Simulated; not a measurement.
# Hf2Cu: other elements on the same sites, part 4 of 4

The structure type of Hf2Cu is kept and its elements are changed: Cu → Ag, Hf → Zr; Cu → Au, Hf → Zr. Wanted are volume, gap and formation energy of each.

DFT PBEsol, scalar-relativistic, plane waves, PAW. Earlier steps stand in the parts before.

**9. Full relaxation (Zr2Au)**

input.yaml

```yaml
crystal:
  lattice:
    - [-1.6349485704, 1.6349485704, 5.7449890501]
    - [1.6349485704, -1.6349485704, 5.7449890501]
    - [1.6349485704, 1.6349485704, -5.7449890501]
  atoms:
    - { symbol: Zr, position: [0.3403157536, 0.3403157536, 0.0] }
    - { symbol: Zr, position: [0.6596842464, 0.6596842464, 0.0] }
    - { symbol: Au, position: [0.0, 0.0, 0.0] }
basis:
  ecutwfc: 420
kpoints:
  mp_grid: { grid: [18, 18, 18] }
hamiltonian:
  xc: pbesol
scf:
  occupations: { method: gaussian, width: 0.1 }
output:
  forces: true
  stress: true
  eigenvalues: true
relax:
  adjacent_minimum: "off"
  f_tol: 0.01
  max_steps: 60
  cell: { stress_tol: 0.1 }
```

Run with:

```sh
$ dft run input.yaml --threads 1 --pin off --max-ram 2560MiB --backend cpu --events-out ev --progress --plain --runs-dir out
```

The program printed:

```text
Warning: RAYON_NUM_THREADS=1 ignored (pool sized by the plan → 1); use --threads N
basis.fft_grid_basis auto: the FFT boxes are laid along the combinations [[1, 0, 1], [0, 1, 1], [0, 0, 1]] of the cell's own vectors, 3.270, 3.270 and 6.193 Å long. The dense box has 24×24×45 points. Along the cell's own vectors, as sized, it would have 45×45×45, 3.52 times as many. Of the 16 symmetry operations that the crystal satisfies within crystal.symmetry.tolerance (time reversal apart; of a slab, those that keep its plane) the dense box along the cell's own vectors carries 16, and the one as laid loses 12 of those. basis.fft_grid_basis: typed keeps the cell's own vectors: state it where this run's energies or levels are differenced outside the engine with another run's, or held beside a run that keeps those vectors.
Engine: dft, x86_64-unknown-linux-gnu
Pseudopotentials: kind: paw
Pseudopotential: Zr, paw, valence charge 12, recommended cutoff 420 eV (normal), Zr.paw
Pseudopotential: Au, paw, valence charge 19, recommended cutoff 420 eV (normal), Au.paw
Functional definition: PBEsol
  exchange = pbesol_x
  correlation = pbesol_c
Crystal: 3 atoms, lattice volume = 61.427 Å³
Basis set: ecut = 420 eV, 1215 PW (Γ), FFT grids on a1+a3, a2+a3, a3, exchange–correlation on 48×48×90 points (8 copies of the dense FFT grid, shifted against one another)
Bands: 26, of which v1, the nominal top of the filled ones, is band 22 counted from 1 (21 counted from 0)
Symmetry: 16 space group operations
Space group: I4/mmm (ITA 139), of the structure as read, at distance tolerance 3.9e-5 Å
k-points: 480 of 5832
Non-local potential: Zr, projectors of the file, l = 0: 3, l = 1: 2, l = 2: 2, l = 3: 2
Non-local potential: Au, projectors of the file, l = 0: 3, l = 1: 2, l = 2: 2, l = 3: 1
PAW form: soft (Blöchl's): semilocal exchange-correlation on the pseudo side does not see the compensation charge
PAW frozen core: Zr, regenerated for the run's functional, and the local potential with it (the file was generated under x = pbe(κ = 0.804, μ = 0.2195149727645171), c = pbe(β = 0.06672455060314922))
PAW frozen core: Au, regenerated for the run's functional, and the local potential with it (the file was generated under x = pbe(κ = 0.804, μ = 0.2195149727645171), c = pbe(β = 0.06672455060314922))
PAW one-centre angular grid: Zr, 590 points (default); XC on 64 Gauss nodes
PAW one-centre angular grid: Au, 590 points (default); XC on 64 Gauss nodes
Initial density: superposition of atomic densities (neutral atoms: chi_scale 0, normalization atom), corrected by the library's trained network
Initial wavefunctions: pseudopotential atomic-orbital guess
Functional: x = pbesol(κ = 0.804, μ = 0.12345679012345678), c = pbesol(β = 0.046)
SCF iter   1: F=—  HF=-21265.685254 eV  |F-HF|=—  |Δ(HF+E_count)|=         —  Δρ=5.90e-3  dr2=2.04e-2  ethr=1.77e-3  ⟨swp⟩=3.9  Hψ=42620  notcnv=0
preconditioner: auto → Kerker (q_TF=auto, 2.571 Å⁻¹)  [metal: Δε(μ)=0.006 eV  Ē_g=5.191 eV  σ=0.100 eV  W_gap=0.03  n_scr=20 (ndim 8)  ℏωp=20.7 eV  f_vac=0.000  D(μ)=1.49/eV (n_scr^D=10)]
SCF iter   2: F=—  HF=-21265.683897 eV  |F-HF|=—  |Δ(HF+E_count)|=   1.36e-3  Δρ=3.37e-3  dr2=8.79e-3  ethr=4.75e-5  ⟨swp⟩=1.3  Hψ=16857  notcnv=0
SCF iter   3: F=—  HF=-21265.682515 eV  |F-HF|=—  |Δ(HF+E_count)|=   1.38e-3  Δρ=6.15e-4  dr2=3.48e-4  ethr=2.04e-5  ⟨swp⟩=2.0  Hψ=14405  notcnv=0
SCF iter   4: F=—  HF=-21265.682448 eV  |F-HF|=—  |Δ(HF+E_count)|=   6.75e-5  Δρ=2.31e-4  dr2=3.33e-5  ethr=8.09e-7  ⟨swp⟩=2.0  Hψ=16995  notcnv=0
SCF iter   5: F=—  HF=-21265.682443 eV  |F-HF|=—  |Δ(HF+E_count)|=   4.77e-6  Δρ=3.96e-5  dr2=9.84e-7  ethr=7.74e-8  ⟨swp⟩=2.9  Hψ=18976  notcnv=0
SCF iter   6: F=-21265.682443 eV  HF=-21265.682443 eV  |F-HF|=7.62e-9  |Δ(HF+E_count)|=   1.20e-7  Δρ=8.16e-6  dr2=3.71e-8  ethr=2.33e-10  ⟨swp⟩=6.0  Hψ=53605  notcnv=0
SCF 1 converged in 6 iterations: F = -21265.682443 eV  dr2 = 3.71e-8
relax step   1: F+E_penalty+E_count = -21265.68244306 eV  Δ(F+E_penalty+E_count) = +0.000e0 eV  max|allowed force component| = 2.209e-2 eV/Å  Δτ_max = 0.0000 Å  P = +0.157 GPa  Ω = 61.427 Å³  (6 SCF iters, dr2 threshold 1.00e-7 eV, accepted)
Crystal: 3 atoms, lattice volume = 61.612 Å³
Initial density: handed on by an earlier stage of this run
Initial wavefunctions: those handed on with the density
iter 1 solved again at ethr=1.16e-6 eV; its pass at ethr=3.10e-3 eV (dr2=4.98e-4 eV) is discarded
SCF iter   1: F=—  HF=-21265.682488 eV  |F-HF|=—  |Δ(HF+E_count)|=         —  Δρ=7.66e-4  dr2=5.63e-4  ethr=1.16e-6  ⟨swp⟩=2.1  Hψ=63417  notcnv=0
preconditioner: auto → Kerker (q_TF=auto, 2.570 Å⁻¹)  [metal: Δε(μ)=0.004 eV  Ē_g=5.155 eV  σ=0.100 eV  W_gap=0.02  n_scr=20 (ndim 8)  ℏωp=20.6 eV  f_vac=0.000  D(μ)=1.49/eV (n_scr^D=10)]
SCF iter   2: F=—  HF=-21265.682362 eV  |F-HF|=—  |Δ(HF+E_count)|=   1.25e-4  Δρ=2.90e-4  dr2=6.83e-5  ethr=1.16e-6  ⟨swp⟩=2.0  Hψ=15939  notcnv=0
SCF iter   3: F=—  HF=-21265.682343 eV  |F-HF|=—  |Δ(HF+E_count)|=   1.92e-5  Δρ=1.25e-4  dr2=1.63e-5  ethr=1.59e-7  ⟨swp⟩=2.2  Hψ=17255  notcnv=0
SCF iter   4: F=—  HF=-21265.682339 eV  |F-HF|=—  |Δ(HF+E_count)|=   4.41e-6  Δρ=2.52e-5  dr2=1.05e-6  ethr=3.78e-8  ⟨swp⟩=2.0  Hψ=16988  notcnv=0
SCF iter   5: F=-21265.682338 eV  HF=-21265.682338 eV  |F-HF|=6.38e-8  |Δ(HF+E_count)|=   2.12e-7  Δρ=1.09e-5  dr2=8.17e-8  ethr=4.44e-10  ⟨swp⟩=4.9  Hψ=51044  notcnv=0
SCF 2 converged in 5 iterations: F = -21265.682338 eV  dr2 = 8.17e-8
relax step   2: F+E_penalty+E_count = -21265.68233840 eV  Δ(F+E_penalty+E_count) = +1.047e-4 eV  max|allowed force component| = 4.601e-2 eV/Å  Δτ_max = 0.0045 Å  P = -0.259 GPa  Ω = 61.612 Å³  energy of the carried Pulay correction = -3.310e-5 eV  (5 SCF iters, dr2 threshold 1.91e-7 eV, rejected (line search))
Crystal: 3 atoms, lattice volume = 61.492 Å³
iter 1 solved again at ethr=4.32e-7 eV; its pass at ethr=3.10e-3 eV (dr2=1.86e-4 eV) is discarded
SCF iter   1: F=—  HF=-21265.682616 eV  |F-HF|=—  |Δ(HF+E_count)|=         —  Δρ=4.78e-4  dr2=2.13e-4  ethr=4.32e-7  ⟨swp⟩=2.1  Hψ=62810  notcnv=0
preconditioner: auto → Kerker (q_TF=auto, 2.570 Å⁻¹)  [metal: Δε(μ)=0.004 eV  Ē_g=5.154 eV  σ=0.100 eV  W_gap=0.02  n_scr=20 (ndim 8)  ℏωp=20.6 eV  f_vac=0.000  D(μ)=1.52/eV (n_scr^D=10)]
SCF iter   2: F=—  HF=-21265.682572 eV  |F-HF|=—  |Δ(HF+E_count)|=   4.37e-5  Δρ=1.86e-4  dr2=3.15e-5  ethr=4.32e-7  ⟨swp⟩=2.0  Hψ=15848  notcnv=0
SCF iter   3: F=—  HF=-21265.682565 eV  |F-HF|=—  |Δ(HF+E_count)|=   7.50e-6  Δρ=7.95e-5  dr2=8.24e-6  ethr=7.32e-8  ⟨swp⟩=2.5  Hψ=19749  notcnv=0
SCF iter   4: F=—  HF=-21265.682558 eV  |F-HF|=—  |Δ(HF+E_count)|=   7.02e-6  Δρ=1.51e-5  dr2=4.02e-7  ethr=1.92e-8  ⟨swp⟩=2.1  Hψ=17342  notcnv=0
SCF iter   5: F=—  HF=-21265.682558 eV  |F-HF|=—  |Δ(HF+E_count)|=   4.09e-7  Δρ=6.09e-6  dr2=2.61e-8  ethr=9.34e-10  ⟨swp⟩=2.0  Hψ=18280  notcnv=0
SCF iter   6: F=—  HF=-21265.682558 eV  |F-HF|=—  |Δ(HF+E_count)|=   6.50e-9  Δρ=7.11e-7  dr2=5.13e-10  ethr=6.08e-11  ⟨swp⟩=2.1  Hψ=19680  notcnv=0
SCF iter   7: F=-21265.682558 eV  HF=-21265.682558 eV  |F-HF|=2.91e-11  |Δ(HF+E_count)|=  8.00e-11  Δρ=2.29e-7  dr2=4.44e-11  ethr=1.00e-12  ⟨swp⟩=4.0  Hψ=41064  notcnv=0
SCF 3 converged in 7 iterations: F = -21265.682558 eV  dr2 = 4.44e-11
relax step   3: F+E_penalty+E_count = -21265.68255814 eV  Δ(F+E_penalty+E_count) = -1.151e-4 eV  max|allowed force component| = 3.146e-3 eV/Å  Δτ_max = 0.0013 Å  P = +0.010 GPa  Ω = 61.492 Å³  energy of the carried Pulay correction = -1.168e-5 eV  (7 SCF iters, accepted)
Initial wavefunctions: pseudopotential atomic-orbital guess (no wavefunctions were taken with the density)
iter 1 solved again at ethr=1.24e-8 eV; its pass at ethr=3.10e-3 eV (dr2=5.33e-6 eV) is discarded
SCF iter   1: F=—  HF=-21265.682566 eV  |F-HF|=—  |Δ(HF+E_count)|=         —  Δρ=5.56e-5  dr2=3.94e-8  ethr=1.24e-8  ⟨swp⟩=3.4  Hψ=82160  notcnv=0
preconditioner: auto → Kerker (q_TF=auto, 2.570 Å⁻¹)  [metal: Δε(μ)=0.004 eV  Ē_g=5.159 eV  σ=0.100 eV  W_gap=0.02  n_scr=20 (ndim 8)  ℏωp=20.6 eV  f_vac=0.000  D(μ)=1.52/eV (n_scr^D=10)]
SCF iter   2: F=—  HF=-21265.682568 eV  |F-HF|=—  |Δ(HF+E_count)|=   1.74e-6  Δρ=2.82e-5  dr2=1.02e-8  ethr=9.15e-11  ⟨swp⟩=2.0  Hψ=19502  notcnv=0
SCF iter   3: F=-21265.682568 eV  HF=-21265.682568 eV  |F-HF|=1.82e-11  |Δ(HF+E_count)|=   1.68e-8  Δρ=1.82e-7  dr2=1.73e-11  ethr=1.00e-12  ⟨swp⟩=3.8  Hψ=48375  notcnv=0
SCF 4 converged in 3 iterations: F = -21265.682568 eV  dr2 = 1.73e-11
relax step   4: F+E_penalty+E_count = -21265.68256775 eV  Δ(F+E_penalty+E_count) = -9.608e-6 eV  max|allowed force component| = 3.147e-3 eV/Å  Δτ_max = 0.0000 Å  P = +0.010 GPa  Ω = 61.492 Å³  stress off target by 9.29e-2 GPa  SCF on the basis re-selected at this cell (its energy is not comparable with the rows above)  (3 SCF iters)
basis re-selected at this cell: Δ(F+E_penalty+E_count) = -9.608e-6 eV, ΔP = -0.000 GPa vs the last step (what re-selecting the basis moved, of the pressure what is left beyond the Pulay correction that the steps carried, after the strain that the cell walked since its last selection, with what the two solves' SCF thresholds leave and, on support functions, any second-order correction that the steps lacked; it is no measure of the basis error at this ecutwfc). This SCF's stress stands 9.29e-2 GPa from its target on what of the cell is left free (relax.cell.stress_tol is 1.00e-1 GPa) and its largest allowed force component is 3.15e-3 eV/Å (relax.f_tol is 1.00e-2 eV/Å): within both
SCF converged after 3 iterations
Free energy (F): -21265.682568 eV
Harris-Foulkes:  -21265.682568 eV  (|F-HF|=1.82e-11)
Internal energy: -21265.674973 eV  (E = F + TS)
E sigma→0 (E₀):  -21265.678770 eV
Entropy (-TS):   -0.007595 eV (-2.532 meV/atom)
Fermi energy:    16.500697 eV
--- Per-component energies (eV) ---
  E_band       = -439.954526
  E_kinetic    = 1270.981168
  E_local      = -3464.287808  (includes V_loc(G=0)·N_el)
  E_nonlocal   = 237.399604
  E_hartree    = 1349.231409
  E_xc         = -549.044271
  E_vxc        = -657.309600  (∫ρ·V_xc dr)
  E_paw        = -15364.398212  (= ΣΔE_a)
  E_vpaw       = -525.202361  (= ΣTr[D̂ρ^β])
  E_aug_tail   = 0.001412  (compensation charges beyond the density's cutoff)
  E_ewald      = -4746.199194
  E_core_change = 0.640920  (= ΣΔE_core)
  E_smearing   = -0.007595  (= −TS)
  E_closure    = 0.000000  (closes the sum)
  Σ components = -21265.682568   (vs F -21265.682568, Δ=0.00e0)
--- Forces (eV/Å), atoms counted from 1 ---
  atom   1  Zr     0.00000000     0.00000000    -0.00314713
  atom   2  Zr    -0.00000000    -0.00000000     0.00314713
  atom   3  Au    -0.00000000    -0.00000000     0.00000000
  max |Σ_I F_I| component: 1.30e-18 eV/Å
--- Stress (GPa, compression-positive) ---
       -0.031339       0.000000       0.000000
        0.000000      -0.031339       0.000000
        0.000000       0.000000       0.092876
  P = ⅓ Tr σ = 0.0101 GPa (0.101 kbar)
--- Band table (eV; the first three rows and the last of 480) ---
  k-point 0: bands = ["-89.9081", "-41.2767", "-41.2767", "-41.2380", "-32.4137", "-32.2752", "-10.7344", "-10.3264", "-10.3264", "-10.1434", "-10.0726", "-10.0726", "8.6617", "10.4182", "10.8027", "11.7870", "11.7870", "12.1797", "13.2053", "14.5113", "15.9195", "17.1039", "18.1773", "18.1773", "18.9532", "19.0335"]
  k-point 1: bands = ["-89.9081", "-41.2774", "-41.2774", "-41.2379", "-32.4094", "-32.2750", "-10.7288", "-10.3482", "-10.3407", "-10.1287", "-10.0914", "-10.0823", "8.7775", "10.4641", "10.8528", "11.7398", "11.7478", "12.1315", "13.3489", "14.6045", "15.8133", "17.1236", "17.8823", "18.1330", "18.4240", "19.0422"]
  k-point 2: bands = ["-89.9080", "-41.2795", "-41.2794", "-41.2375", "-32.3970", "-32.2744", "-10.7140", "-10.3947", "-10.3818", "-10.1432", "-10.1100", "-10.1026", "9.1130", "10.6008", "10.9904", "11.6241", "11.6445", "11.9885", "13.7321", "14.8545", "15.5559", "17.1677", "17.4775", "18.0368", "18.0801", "18.8320"]
  k-point 479: bands = ["-89.9081", "-41.2767", "-41.2767", "-41.2381", "-32.4076", "-32.2814", "-10.6470", "-10.3282", "-10.3282", "-10.2396", "-10.0705", "-10.0705", "9.2768", "10.3669", "10.7989", "11.7720", "11.7857", "11.7857", "12.1850", "15.0115", "15.8353", "16.4966", "17.3264", "17.3264", "19.4236", "19.4938"]
--- Relaxed structure (3 steps of the walk, 2 accepted, 1 SCFs on fresh bases) ---
  F+E_penalty+E_count = -21265.68256775 eV   max|allowed force component| = 3.147e-3 eV/Å   (the final SCF, on the basis selected at the relaxed cell)
  cell:  # Å, volume = 61.4920 Å³
    - [-1.6346723819021272, 1.6346723819021272, 5.753035684054876]
    - [1.6346723819021272, -1.6346723819021272, 5.753035684054876]
    - [1.6346723819021272, 1.6346723819021272, -5.753035684054876]
  atoms:
    - { symbol: Zr, position: [0.3402064969575016, 0.3402064969575016, 1.4918046658714382e-37] }
    - { symbol: Zr, position: [0.6597935030424985, 0.6597935030424985, 1.1526747458943465e-36] }
    - { symbol: Au, position: [-6.290712149495641e-21, -6.290712149495641e-21, 3.8345568282014586e-38] }
```

Run time: 80 s. Hardware: 1 thread of Intel Xeon 6975P-C (Granite Rapids), shared host; peak memory 0.88 GiB.

The steps of the relaxation:

```
step  E - E(step 1) (eV/cell)  largest force component (eV/Å)  pressure (GPa)  volume (Å³)
   1                   0.0000                          0.0221            0.16        61.43
   2                   0.0001                          0.0460           -0.26        61.61
   3                  -0.0001                          0.0031            0.01        61.49
   4                  -0.0001                          0.0031            0.01        61.49
```

Step 1 is the start. Step 4 repeats the geometry before it on a plane-wave basis chosen anew for that cell, so its energy need not be comparable with the rows above. Step 2 was tried and not accepted.

Lengths and angles in the start's conventional setting:

|  | before | after | change |
| --- | --- | --- | --- |
| a (Å) | 3.270 | 3.269 | 0.0 % |
| b (Å) | 3.270 | 3.269 | 0.0 % |
| c (Å) | 11.490 | 11.506 | +0.1 % |
| volume (Å³/atom) | 20.48 | 20.50 | +0.1 % |
| shortest distance (Å) | 2.952 | 2.954 | +0.1 % |
| space group (0.01 Å) | I4/mmm | I4/mmm | same |

Forces and stress were held to the start's 16 operations: a distortion of lower symmetry was not tested.

**10. Comparison**

Lengths are those of the vectors of the cell that was run:

```
            swap  formula  volume (Å³/atom)  a (Å)  b (Å)  c (Å)  gap (eV)   space group  ΔH_f (eV/atom)
            none    Hf2Cu             18.07  5.934  5.934  5.934     metal  I4/mmm (139)          -0.158
Cu → Ag, Hf → Zr    Zr2Ag             20.56  6.404  6.404  6.404     metal  I4/mmm (139)          -0.123
Cu → Au, Hf → Zr    Zr2Au             20.50  6.200  6.200  6.200     metal  I4/mmm (139)          -0.436
```

Lengths are those of the computed cell. ΔH_f is taken against the elements in their standard states, computed with the same functional; temperature and zero-point motion are left out.

**11. Summary of results**

The summary covers parts 1 to 4.

| quantity | value |
| --- | --- |
| Cu → Ag, Hf → Zr (Zr2Ag) | 20.56 Å³/atom, gap none (metal), ΔH_f -0.12 eV/atom |
| Cu → Au, Hf → Zr (Zr2Au) | 20.50 Å³/atom, gap none (metal), ΔH_f -0.44 eV/atom |

The volume per atom runs from +13.4 % (Zr2Au) to +13.8 % (Zr2Ag) against the relaxed parent. All of them are metals at this level. Zr2Au has the lowest formation energy in this structure (-0.44 eV/atom). A negative value alone does not show stability: other structures and competing compounds were not computed. The runs treat Au, Hf without spin-orbit coupling.
